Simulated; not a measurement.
TaNi3: stable or not

It was relaxed at this level from a cell as deposited in COD.

All numbers below come from an electronic-structure code, DFT PBE, scalar-relativistic, plane waves, PAW. Settings of the last relaxation (4-atom cell): 420 eV, 18×18×18 k points, Gaussian smearing of 0.10 eV, no spin polarisation.

```xyz
4
Lattice="-1.8186 1.8186 3.7462 1.8186 -1.8186 3.7462 1.8186 1.8186 -3.7462" Properties=species:S:1:pos:R:3 pbc="T T T"
Ta    0.0000    0.0000    0.0000
Ni    0.0000    1.8186    1.8731
Ni    1.8186    0.0000    1.8731
Ni    0.0000    0.0000    3.7462
```

Energies over the elements count from the elements' standard structures at the same level, with no fitted energy shifts.

Question: These tests were run: energy against the elements; random kick, then relaxation without symmetry; phonons at Γ; elastic tensor. What do they show?

Answer:

```
                                         test                        result
                  energy against the elements                 −0.37 eV/atom
random kick, then relaxation without symmetry                       returns
                                 phonons at Γ  lowest optical mode 158 cm⁻¹
                               elastic tensor      least eigenvalue 104 GPa
```

It fails none of these tests. Competing phases weren't compared here. Phonons away from Γ weren't computed.

These runs have no spin–orbit coupling, which can matter for Ta. Trial moments died out on the coarse mesh, so the last step has no spin; another magnetic start might hold. The kick test ran on a coarse mesh. The run for the phonons used an 18×18×18 k mesh and Fermi–Dirac smearing of 0.15 eV. The run for the elastic tensor used an 18×18×18 k mesh and Fermi–Dirac smearing of 0.15 eV.

Wall times, where recorded: PBE single point (4 atoms), 6.5 s; PBE cell relaxation (4 atoms), 60 s; PBE elastic-constant run (4 atoms), 11 min; PBE phonon run, 11 min. They ran on 4 threads of Intel Xeon at 2.7 GHz. Launch command: `dft run input.yaml --threads 4 --pin off --max-ram 8192MiB --backend cpu --events-out ev --progress --plain --runs-dir out`. This isn't a like-for-like benchmark. The hosts were shared, so the times are rough. The program was a development build.
